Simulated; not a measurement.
# Response of HgPd to small distortions

```
Hg Pd
1.0
     3.02995    0.00000    0.00000
     0.00000    3.02995    0.00000
     0.00000    0.00000    3.69200
Hg Pd
1 1
Cartesian
  0.0000 0.0000 0.0000
  1.5150 1.5150 1.8460
```

Atom numbers follow the list: Hg1, Pd2.

The cell comes from COD entry 1537801, which wasn't checked; take it as a given geometry.

Spin polarisation is left out, and whether a magnetic state lies lower isn't shown here.

Spin–orbit coupling is left out, though it moves levels of the heavy atoms by tenths of an eV or more.

Theory: DFT, PBE, PAW with the program's default frozen-core files, scalar-relativistic.

The runs use a Γ-centred 11×11×9 k mesh, Fermi–Dirac smearing of 0.05 eV, cutoff 420 eV, no spin polarisation.

The unchanged cell is at 8.29 GPa, so energy changes include a term −P ΔV where the volume moves.

In a metal, stresses and small energies carry noise from the k mesh.

x, y and z are the Cartesian axes of the cell as listed; fractional coordinates follow a strain, and an engineering shear is twice the off-diagonal strain component.

With x and y strained by +1 %, z held: energy change -13.7 meV/atom; stress change (xx, yy, zz, yz, xz, xy) -3.15, -3.15, -2.86, 0.00, 0.00, 0.00 GPa, compression positive.

(1) With this change (atom 2 (Pd) moved by (0.0000, 0.0000, 0.0500) Å), what becomes of the energy and stress and forces?

(2) What force constant does this one finite step give for Pd2 along its displacement (all its periodic images move with it)?

## Answers

(1) Energy change +4.9 meV/atom; stress change (xx, yy, zz, yz, xz, xy) 0.24, 0.24, 0.14, 0.00, 0.00, 0.00 GPa, compression positive; change of the force on Pd2 (0.000, 0.000, -0.393) eV/Å.

(2) k = −ΔF·u/|u|² = 7.86 eV/Å², so the force pulls the atom back.

Timing: 3 timed runs behind this (inputs of 2 atoms) took 6.2 to 16 s of wall time each, on one thread of Intel Xeon Platinum 8259CL (Skylake/Cascade Lake), where recorded. Launch command: `dft run input.yaml --threads 1 --pin off --max-ram 2048MiB --backend cpu --events-out ev --progress --plain --runs-dir out`. Some hosts were shared with other jobs. The program was a development build.
